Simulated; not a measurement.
Nb2CS2 under changes of volume

One of the cells (15.759 Å³/atom); the others are scaled copies at fixed shape and fractional positions:

```
Nb S C
1.0
     1.63700    0.94512    8.48833
    -1.63700    0.94512    8.48833
     0.00000   -1.89024    8.48833
Nb S C
2 2 1
Cartesian
  0.0000 0.0000 15.9411
  0.0000 0.0000 9.5239
  0.0000 0.0000 19.6080
  0.0000 0.0000 5.8569
  0.0000 0.0000 0.0000
```

* Program: an electronic-structure code
* Functional: PBE
* Potentials or basis: built-in PAW
* Cutoff: 420 eV (not typed: the program's choice for these potentials)
* k mesh: 9 × 9 × 9
* Occupations: fermi-dirac, width 0.05 eV
* Spin: no spin polarisation

| volume (Å³/atom) | energy over the lowest point (meV/atom) | pressure (GPa) | largest force (eV/Å) |
| --- | --- | --- | --- |
| 14.814 | 211.84 | 33.3 | 4.143 |
| 15.129 | ? | ? | ? |
| 15.444 | 103.62 | 22.1 | 3.681 |
| 15.759 | 64.95 | 17.3 | 3.469 |
| 16.075 | 35.34 | 12.9 | 3.270 |
| 16.390 | 13.94 | 8.9 | 3.082 |
| 16.705 | 0.00 | 5.3 | 2.904 |

Q: What does the run at 15.129 Å³/atom give?

A: Energy over the lowest point 152.24 meV/atom; pressure 27.4 GPa; largest force 3.905 eV/Å.

Worked out: A Birch-Murnaghan fit of order 3 (a polynomial in V^(-2/3)) to the other rows has no minimum within the range. It gives 152.21 meV/atom at 15.129 Å³/atom, against the run's 152.24, and -dE/dV = 27.4 GPa, against 27.4.

Energies are extrapolated to zero smearing.

Caveats: forces of over 1 eV/Å show positions far from the minimum, so gaps and moduli don't describe the material at rest.

Run times: 7 timed runs behind this (PBE single point; inputs of 5 atoms) took 7.3 to 11 s of wall time each (median 7.5 s), on 2 threads of Arm Neoverse N1. Launch command: `dft run input.yaml --threads 2 --pin off --max-ram 5120MiB --backend cpu --events-out ev --progress --plain --runs-dir out`. The hosts were shared, so the times are rough. The program was a development build.
